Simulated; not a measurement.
# Al2Ru: how settings move the results

The task here is to estimate one member of a computed series from the others.

Method: DFT PBE, scalar-relativistic, plane waves, PAW.

## The system as given

Symmetry: I4/mmm, No. 139, tetragonal system. Conventional cell: a = 3.121 Å, b = 3.121 Å, c = 8.444 Å, α = 90.00°, β = 90.00°, γ = 90.00°. Around Al (site symmetry 4mm) lie 5 Ru at 2.58 to 2.88 Å and 5 Al at 2.69 Å. Ru (site symmetry 4/mmm) is surrounded by 10 Al at 2.58 to 2.88 Å.

Structure file:

```cif
data_structure
_symmetry_space_group_name_H-M 'I4/mmm'
_symmetry_Int_Tables_number 139
_cell_length_a 3.1208
_cell_length_b 3.1208
_cell_length_c 8.4436
_cell_angle_alpha 90.000
_cell_angle_beta 90.000
_cell_angle_gamma 90.000
_cell_volume 82.24
loop_
_atom_site_label
_atom_site_type_symbol
_atom_site_symmetry_multiplicity
_atom_site_Wyckoff_symbol
_atom_site_fract_x
_atom_site_fract_y
_atom_site_fract_z
_atom_site_occupancy
Al1 Al 4 e 0.50000 0.50000 0.15920 1
Ru1 Ru 2 a 0.00000 0.00000 0.00000 1
```

The structure comes from the Materials Project (structure only); it is used as listed.

## The base run, which the others are set against

Input file input.yaml:

```yaml
crystal:
  lattice:
    - [-1.56042162, 1.56042162, 4.22180559]
    - [1.56042162, -1.56042162, 4.22180559]
    - [1.56042162, 1.56042162, -4.22180559]
  atoms:
    - { symbol: Al, position: [0.65920219, 0.65920219, 0.0] }
    - { symbol: Al, position: [0.34079781, 0.34079781, 0.0] }
    - { symbol: Ru, position: [0.0, 0.0, 0.0] }
basis:
  ecutwfc: 420
kpoints:
  mp_grid: { grid: [18, 18, 18] }
hamiltonian:
  xc: pbe
scf:
  occupations: { method: gaussian, width: 0.1 }
output:
  forces: true
  stress: true
  eigenvalues: true
  populations: true
  write_density: true
  write_potential: true
  elf: true
  volumetric_format: npy
```

It was run beforehand and gave: -2318.5559 eV/atom at zero smearing, pressure 3.99 GPa, largest force 0.052 eV/Å, no gap on the mesh, in 6 SCF cycles and 20 s.

The first run:

Input file input.yaml:

```yaml
crystal:
  lattice:
    - [-1.56042162, 1.56042162, 4.22180559]
    - [1.56042162, -1.56042162, 4.22180559]
    - [1.56042162, 1.56042162, -4.22180559]
  atoms:
    - { symbol: Al, position: [0.65920219, 0.65920219, 0.0] }
    - { symbol: Al, position: [0.34079781, 0.34079781, 0.0] }
    - { symbol: Ru, position: [0.0, 0.0, 0.0] }
basis:
  ecutwfc: 420
kpoints:
  mp_grid: { grid: [1, 1, 1] }
hamiltonian:
  xc: pbe
scf:
  occupations: { method: gaussian, width: 0.1 }
output:
  forces: true
  stress: true
  eigenvalues: true
```

Run with:

```console
$ dft run input.yaml --threads 1 --pin off --max-ram 2560MiB --backend cpu --events-out ev --progress --plain --runs-dir out
```

Steps of the session up to this table: K-point mesh: 1×1×1; K-point mesh set to 4×4×4; K-point mesh: 6×6×6; K-point mesh set to 8×8×8; K-point mesh set to 10×10×10; K-point mesh: 12×12×12; K-point mesh: 14×14×14; K-point mesh set to 16×16×16; K-point mesh: 20×20×20; K-point mesh: 24×24×24; K-point mesh: 26×26×26.

One of the session's tables, all rows but one given; the rest of the session is left out.

It belongs to the step «What the k-point mesh changes». 

| mesh | ΔE (meV/atom) | pressure (GPa) | largest change of a force component (eV/Å) |
| --- | --- | --- | --- |
| 1×1×1 | 510 | 12.00 | 3.025 |
| 4×4×4 | 23.1 | 4.14 | 0.030 |
| 6×6×6 | ? | ? | ? |
| 8×8×8 | 0.06 | 3.99 | 0.015 |
| 10×10×10 | 0.08 | 3.99 | 0.001 |
| 12×12×12 | -0.03 | 3.99 | 0.003 |
| 14×14×14 | 0.00 | 3.99 | 0.002 |
| 16×16×16 | 0.03 | 3.99 | 0.000 |
| 18×18×18 | 0.04 | 3.99 | 0.000 |
| 20×20×20 | 0.00 | 3.99 | 0.000 |
| 24×24×24 | 0.00 | 3.99 | 0.000 |
| 26×26×26 | 0.00 | 3.99 | 0.000 |

Q: Estimate the row for 6×6×6 from the others.

The run gave: ΔE (meV/atom): 2.74; pressure (GPa): 3.98; largest change of a force component (eV/Å): 0.022. In the column «ΔE (meV/atom)» it lies between 10×10×10 (0.08) and 4×4×4 (23.1).

Limits of these values: The error changes sign along the series, since a k mesh isn't variational, and a metal needs dense meshes to resolve its Fermi surface.

Cost: 12 of the runs behind this (PBE single point; inputs of 3 atoms) took 0.57 to 32 s of wall time each (median 5.1 s), on one thread of Intel Xeon at 2.7 GHz. The hosts were shared, so the times are rough. The program was a development build.
